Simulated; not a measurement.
Input for the program (plane-wave DFT, PAW):

```yaml
crystal:
  lattice:
    - [7.3876448753, 0.0, 0.0]
    - [0.0, 3.6938224377, 0.0]
    - [0.0, 0.0, 9.090669241]
  atoms:
    - { symbol: Zr, position: [0.5, 0.5, 0.23130031] }
    - { symbol: Zr, position: [0.0, 0.5, 0.23130031] }
    - { symbol: Zr, position: [0.25, 0.0, 0.76869969] }
    - { symbol: Zr, position: [0.75, 0.0, 0.76869969] }
    - { symbol: Si, position: [0.0, 0.0, 0.0] }
    - { symbol: Si, position: [0.5, 0.0, 0.0] }
    - { symbol: Si, position: [0.25, 0.5, 0.0] }
    - { symbol: Si, position: [0.75, 0.5, 0.0] }
    - { symbol: Te, position: [0.0, 0.5, 0.6317414038] }
    - { symbol: Te, position: [0.5, 0.5, 0.6317414038] }
    - { symbol: Te, position: [0.25, 0.0, 0.3682585962] }
    - { symbol: Te, position: [0.75, 0.0, 0.3682585962] }
basis:
  ecutwfc: 420
kpoints:
  mp_grid: { grid: [4, 8, 4] }
hamiltonian:
  xc: pbe
  dispersion: d3bj
scf:
  occupations: { method: gaussian, width: 0.1 }
output:
  forces: true
  stress: true
  eigenvalues: true
```

Launched with
```bash
dft run input.yaml --threads 2 --pin off --max-ram 5120MiB --backend cpu --events-out ev --progress --plain --runs-dir out
```

These are results of an electronic-structure code, DFT PBE+D3(BJ), scalar-relativistic, plane waves, PAW, not measurements.

From the run's log, abridged:

```
Pseudopotentials: kind: paw
Pseudopotential: Zr, paw, valence charge 12, recommended cutoff 420 eV (normal)
Pseudopotential: Si, paw, valence charge 4, recommended cutoff 420 eV (normal)
Pseudopotential: Te, paw, valence charge 16, recommended cutoff 420 eV (normal)
Functional definition: PBE
Crystal: 12 atoms, lattice volume = 248.072 Å³
Basis set: ecut = 420 eV, 4847 PW (Γ), exchange–correlation on 100×50×128 points (8 copies of the dense FFT grid, shifted against one another)
Bands: 77, of which v1, the nominal top of the filled ones, is band 64 counted from 1 (63 counted from 0)
Symmetry: 16 space group operations
Space group: P4/nmm (ITA 129), of the structure as read, at distance tolerance 6.3e-5 Å
k-points: 45 of 128
Initial density: superposition of atomic densities (neutral atoms: chi_scale 0, normalization atom), corrected by the library's trained network
Initial wavefunctions: pseudopotential atomic-orbital guess
Functional: x = pbe(κ = 0.804, μ = 0.21951497), c = pbe(β = 0.06672455)
SCF iter   1: F=—  HF=-47214.221757 eV  |F-HF|=—  |Δ(HF+E_count)|=         —  Δρ=3.12e-3  dr2=1.09e-2  ethr=1.77e-3  ⟨swp⟩=6.8  Hψ=14168  notcnv=0
SCF iter   2: F=—  HF=-47214.226668 eV  |F-HF|=—  |Δ(HF+E_count)|=   4.91e-3  Δρ=1.83e-3  dr2=4.09e-3  ethr=8.55e-6  ⟨swp⟩=2.0  Hψ=6902  notcnv=0
SCF iter   3: F=—  HF=-47214.230916 eV  |F-HF|=—  |Δ(HF+E_count)|=   4.25e-3  Δρ=2.77e-4  dr2=3.82e-4  ethr=3.20e-6  ⟨swp⟩=3.0  Hψ=6043  notcnv=0
automatic band count: iteration 3 solves 75 bands in place of 77: the levels show a gap, and the empty bands left out lie too high to hold charge; the band table lists the bands solved (type scf.n_extra_bands for more)
SCF iter   4: F=—  HF=-47214.230820 eV  |F-HF|=—  |Δ(HF+E_count)|=   9.56e-5  Δρ=1.31e-4  dr2=7.38e-5  ethr=2.98e-7  ⟨swp⟩=2.0  Hψ=5747  notcnv=0
SCF iter   5: F=—  HF=-47214.230606 eV  |F-HF|=—  |Δ(HF+E_count)|=   2.14e-4  Δρ=2.30e-5  dr2=1.76e-6  ethr=5.77e-8  ⟨swp⟩=2.0  Hψ=5861  notcnv=0
SCF iter   6: F=-47214.230606 eV  HF=-47214.230606 eV  |F-HF|=1.38e-8  |Δ(HF+E_count)|=   3.21e-7  Δρ=6.68e-6  dr2=9.80e-8  ethr=7.81e-11  ⟨swp⟩=8.0  Hψ=16449  notcnv=0
SCF 1 converged in 6 iterations: F = -47214.230606 eV  dr2 = 9.80e-8
SCF converged after 6 iterations
Free energy (F): -47214.230606 eV
Harris-Foulkes:  -47214.230606 eV  (|F-HF|=1.38e-8)
Internal energy: -47214.224934 eV  (E = F + TS)
E sigma→0 (E₀):  -47214.227770 eV
Entropy (-TS):   -0.005672 eV (-0.473 meV/atom)
Fermi energy:    13.003229 eV
--- Per-component energies (eV) ---
  E_band       = -1117.836136
  E_kinetic    = 2234.137305
  E_local      = -8113.578534  (includes V_loc(G=0)·N_el)
  E_nonlocal   = -819.069078
  E_hartree    = 4409.099587
  E_xc         = -1376.339898
  E_vxc        = -1383.760245  (∫ρ·V_xc dr)
  E_paw        = -32518.123466  (= ΣΔE_a)
  E_vpaw       = -1853.769959  (= ΣTr[D̂ρ^β])
  E_aug_tail   = -0.000626  (compensation charges beyond the density's cutoff)
  E_ewald      = -11024.062340
  E_disp       = -6.287884  (pairwise vdW)
  E_smearing   = -0.005672  (= −TS)
--- Forces (eV/Å), atoms counted from 1 ---
  atom   1  Zr     0.00000000     0.00000000     0.00116733
  atom   2  Zr     0.00000000     0.00000000     0.00116733
  atom   3  Zr     0.00000000     0.00000000    -0.00116733
  atom   4  Zr     0.00000000     0.00000000    -0.00116733
  atom   5  Si     0.00000000     0.00000000    -0.00000027
  atom   6  Si     0.00000000     0.00000000    -0.00000027
  atom   7  Si     0.00000000     0.00000000     0.00000027
  atom   8  Si     0.00000000     0.00000000     0.00000027
  atom   9  Te     0.00000000     0.00000000    -0.00245154
  atom  10  Te     0.00000000     0.00000000    -0.00245154
  atom  11  Te     0.00000000     0.00000000     0.00245154
  atom  12  Te     0.00000000     0.00000000     0.00245154
--- Stress (GPa, compression-positive) ---
        0.007739       0.000000       0.000000
        0.000000       0.007744       0.000000
        0.000000       0.000000      -0.016103
  P = ⅓ Tr σ = -0.0002 GPa (-0.002 kbar)
--- Band table (eV; the first three rows and the last of 45) ---
  k-point 0: bands = ["-35.9024", "-35.9020", "-35.8935", "-35.8935", "-23.9122", "-23.9122", "-23.9088", "-23.9025", "-23.9004", "-23.9004", "-23.8994", "-23.8965", "-23.8965", "-23.8960", "-23.8948", "-23.8942", "-23.8942", "-23.8921", "-23.8921", "-23.8900", "-23.8887", "-23.8887", "-23.8829", "-23.8829", "-14.0989", "-14.0989", "-14.0400", "-14.0175", "-14.0049", "-14.0049", "-13.9278", "-13.9278", "-13.9259", "-13.9259", "-13.9066", "-13.9066", "-0.1013", "1.4014", "1.6012", "1.6012", "2.2495", "4.4444", "4.4444", "7.3313", "7.3313", "8.0358", "8.8611", "9.9028", "10.3379", "10.3379", "10.7575", "10.7575", "10.9051", "10.9051", "11.1152", "11.1152", "11.1238", "11.2358", "11.2358", "12. ...
  k-point 1: bands = ["-35.9024", "-35.9020", "-35.8935", "-35.8935", "-23.9122", "-23.9122", "-23.9088", "-23.9025", "-23.9004", "-23.9004", "-23.8994", "-23.8965", "-23.8965", "-23.8960", "-23.8948", "-23.8943", "-23.8943", "-23.8921", "-23.8921", "-23.8900", "-23.8887", "-23.8887", "-23.8829", "-23.8829", "-14.0990", "-14.0990", "-14.0378", "-14.0197", "-14.0048", "-14.0048", "-13.9276", "-13.9276", "-13.9261", "-13.9261", "-13.9066", "-13.9066", "-0.0599", "1.2182", "1.6034", "1.6034", "2.4361", "4.4194", "4.4194", "7.4561", "7.4561", "7.5178", "9.6799", "9.9120", "10.1610", "10.1610", "10.4048", "10.4048", "10.8898", "10.8898", "11.0371", "11.0371", "11.0940", "11.6418", "11.6418", "11. ...
  k-point 2: bands = ["-35.9024", "-35.9021", "-35.8935", "-35.8935", "-23.9122", "-23.9122", "-23.9088", "-23.9025", "-23.9004", "-23.9004", "-23.8994", "-23.8965", "-23.8965", "-23.8960", "-23.8948", "-23.8942", "-23.8942", "-23.8921", "-23.8921", "-23.8900", "-23.8887", "-23.8887", "-23.8829", "-23.8829", "-14.0991", "-14.0991", "-14.0348", "-14.0227", "-14.0047", "-14.0047", "-13.9273", "-13.9273", "-13.9264", "-13.9264", "-13.9066", "-13.9066", "-0.0120", "1.0666", "1.6056", "1.6056", "2.5873", "4.3951", "4.3951", "7.2179", "7.5983", "7.5983", "9.8052", "9.8052", "9.9215", "10.5166", "10.5166", "10.8134", "10.8300", "10.8300", "10.8750", "10.8750", "10.9983", "11.0645", "11.9015", "11.9 ...
  k-point 44: bands = ["-35.8894", "-35.8894", "-35.8894", "-35.8894", "-23.9122", "-23.9122", "-23.9122", "-23.9122", "-23.9018", "-23.9018", "-23.9018", "-23.9018", "-23.8906", "-23.8906", "-23.8906", "-23.8906", "-23.8886", "-23.8886", "-23.8886", "-23.8886", "-23.8818", "-23.8818", "-23.8818", "-23.8818", "-14.0806", "-14.0806", "-14.0806", "-14.0806", "-13.9934", "-13.9934", "-13.9934", "-13.9934", "-13.9835", "-13.9835", "-13.9835", "-13.9835", "1.8248", "1.8248", "1.8248", "1.8248", "4.9753", "4.9753", "4.9753", "4.9753", "7.7848", "7.7848", "7.7848", "7.7848", "9.3997", "9.3997", "9.3997", "9.3997", "9.9333", "9.9333", "9.9333", "9.9333", "10.5993", "10.5993", "10.5993", "10.5993", " ...
```

Self-consistency was reached.

Time: 18 s on 2 threads of Intel(R) Xeon(R) Platinum 8488C (Sapphire Rapids) (shared host), peak memory 1 GiB.